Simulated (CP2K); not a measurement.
**MgSe under changes of volume**

One of the cells (26.170 Å³/atom); the others are scaled copies at fixed shape and fractional positions:

```xyz
2
Lattice="4.1987 0.0000 0.0000 2.0993 3.6362 0.0000 2.0993 1.2121 3.4282" Properties=species:S:1:pos:R:3 pbc="T T T"
Se    6.2980    3.6362    2.5712
Mg    0.0000    0.0000    0.0000
```

The cell comes from a database or a generator and needn't be the stable form of this composition.

* Program: CP2K 2026.2
* Functional: PBE
* Potentials or basis: POTENTIAL_UZH Se GTH-PBE-q6, Mg GTH-PBE-q10; TZVP-MOLOPT-PBE-GTH basis
* Density cutoff: 19048 eV
* k mesh: 8 × 8 × 8
* Occupations: fermi-dirac, width 0.05 eV
* Spin: no spin polarisation

| volume (Å³/atom) | energy over the lowest point (meV/atom) | pressure (GPa) | gap on the mesh (eV) |
| --- | --- | --- | --- |
| 24.600 | 50.38 | 6.1 | 2.76 |
| 25.123 | 32.68 | 4.8 | 2.67 |
| 25.646 | 19.18 | 3.5 | 2.58 |
| 26.170 | ? | ? | ? |
| 26.693 | 3.18 | 1.4 | 2.41 |
| 27.216 | 0.00 | 0.5 | 2.32 |
| 27.740 | 0.78 | -0.3 | 2.25 |

Problem. What does the run at 26.170 Å³/atom give?

Solution. Energy over the lowest point 9.46 meV/atom; pressure 2.4 GPa; gap on the mesh 2.49 eV.

Worked out: A Birch-Murnaghan fit of order 3 (a polynomial in V^(-2/3)) to the other rows has its minimum at 27.40 Å³/atom with B0 = V·E''(V) = 52 GPa (rough, since the energies scatter). It gives 9.27 meV/atom at 26.170 Å³/atom, against the run's 9.46, and -dE/dV = 2.5 GPa, against 2.4. A straight line through the other rows of the gap, of slope -4.28 eV per unit of ln V (its deformation potential), gives 2.49 eV, against the run's 2.49.

Energies are extrapolated to zero smearing.

Caveats: the basis of atomic orbitals isn't converged, which shifts pressures, moduli and gaps.

Spin-orbit coupling on Se is left out.

Run times: 7 timed runs behind this (PBE single point; inputs of 2 atoms) took 14 to 20 s of wall time each (median 15 s), on one thread of Arm Neoverse V2. Launch command: `OMP_NUM_THREADS=1 cp2k.psmp -i mgse_eos.inp -o mgse_eos.out`. The hosts were shared, so the times are rough.
